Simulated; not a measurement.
Runs of the program on TiSi2. The structure is orthorhombic, space group Immm (No. 71). Conventional cell: a = 2.946 Å, b = 3.424 Å, c = 8.424 Å, α = 90.00°, β = 90.00°, γ = 90.00°. Ti (site symmetry mmm) is surrounded by 10 Si at 2.67 to 2.78 Å and 2 Ti at 2.95 Å. Around Si (site symmetry mm2) lie 7 Si at 2.63 to 2.95 Å and 5 Ti at 2.67 to 2.78 Å. The cell comes from a database or a generator and needn't be the stable form of this composition.

```tsv
level	U	hubbard projectors	double counting	gap on the mesh (eV)	pressure (GPa)	relaxed volume (Å³/atom)	largest force (eV/Å)
PBE+U	Ti d U = 4 eV	ortho-atomic (the default)	fll (the default)	none	0.0	(b)	-
PBE+U	Ti d U = 2 eV	ortho-atomic (the default)	fll (the default)	none	0.0	14.35	0.01
PBE	-	-	-	none	0.0	14.20	0.01
PBE+U	Ti d U = 6 eV	ortho-atomic (the default)	fll (the default)	none	0.0	16.50	-
PBE+U	Ti d U = 1 eV	ortho-atomic (the default)	fll (the default)	none	0.0	14.27	-
PBE+U	Ti d U = 5 eV	ortho-atomic (the default)	fll (the default)	none	0.0	14.71	-
PBE+U	Ti d U = 3 eV	ortho-atomic (the default)	fll (the default)	none	0.0	(a)	-
```

Alike in all rows: task relaxation of cell and atoms; potentials or basis built-in PAW; no spin polarisation; cell relaxed; k mesh 12 × 12 × 12; cutoff (eV) 420; smearing fermi-dirac 0.05 eV.

Estimate the missing entries.

(a) 14.44; (b) 14.54.

Caveats: the plane-wave basis is chosen anew once the cell has moved, so the energies of steps on either side of that aren't comparable; U without spin polarisation on a metal has little footing (some runs); the U is typed as a test and isn't derived for this compound (some runs); the volume moved by over 15 % (some runs).

A gap of «none» marks a metal or a gap under the smearing width.

Wall times with 3 atoms in the input: PBE cell relaxation, 17 s; PBE+U cell relaxation (6 runs), 23 s to 2.2 min each. They ran on 2 threads of Arm Neoverse V2. Launch command: `dft run input.yaml --threads 2 --pin off --max-ram 5632MiB --backend cpu --events-out ev --progress --plain --runs-dir out`. This isn't a like-for-like benchmark. The hosts were shared, and the program was a development build.
